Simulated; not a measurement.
## CuAsS (Lautite) under changes of volume

One of the cells (19.347 Å³/atom); the others are scaled copies at fixed shape and fractional positions:

```xyz
12
Lattice="11.3500 0.0000 0.0000 0.0000 5.4560 0.0000 0.0000 0.0000 3.7490" Properties=species:S:1:pos:R:3 pbc="T T T"
As   11.1988    1.9224    0.8198
As    0.1512    3.5336    2.6943
As    5.8262    4.6504    2.6943
As    5.5238    0.8056    0.8198
Cu    9.3770    0.3370    0.8620
Cu    1.9730    5.1190    2.7365
Cu    7.6480    3.0650    2.7365
Cu    3.7020    2.3910    0.8620
S     7.5668    1.7512    0.7979
S     3.7832    3.7048    2.6724
S     9.4582    4.4792    2.6724
S     1.8918    0.9768    0.7979
```

* Program: an electronic-structure code
* Functional: PBE
* Potentials or basis: built-in PAW
* Cutoff: 420 eV (not typed: the program's choice for these potentials)
* k mesh: 3 × 5 × 7
* Occupations: fermi-dirac, width 0.05 eV
* Spin: no spin polarisation

```tsv
volume (Å³/atom)	energy over the lowest point (meV/atom)	pressure (GPa)	largest force (eV/Å)
18.186	43.90	8.4	0.934
18.573	26.19	6.3	0.801
18.960	13.44	4.3	0.677
19.347	5.12	2.6	0.560
19.734	?	?	?
20.120	0.00	-0.4	0.374
20.507	2.41	-1.6	0.312
```

Q: What does the run at 19.734 Å³/atom give?

A: Energy over the lowest point 0.78 meV/atom; pressure 1.0 GPa; largest force 0.452 eV/Å.

Worked out: A Birch-Murnaghan fit of order 3 (a polynomial in V^(-2/3)) to the other rows has its minimum at 20.02 Å³/atom with B0 = V·E''(V) = 70 GPa and B' = 4.6 at fixed shape and positions, which overstates the stiffness. It gives 0.78 meV/atom at 19.734 Å³/atom, against the run's 0.78, and -dE/dV = 1.0 GPa, against 1.0.

Energies are extrapolated to zero smearing.

Caveats: the run has no spin polarisation.

Run times: 7 timed runs behind this (PBE single point; inputs of 12 atoms) took 16 to 23 s of wall time each (median 17 s), on 4 threads of Arm Neoverse V1. Launch command: `dft run input.yaml --threads 4 --pin off --max-ram 11264MiB --backend cpu --events-out ev --progress --plain --runs-dir out`. The hosts were shared with other jobs. The program was a development build.
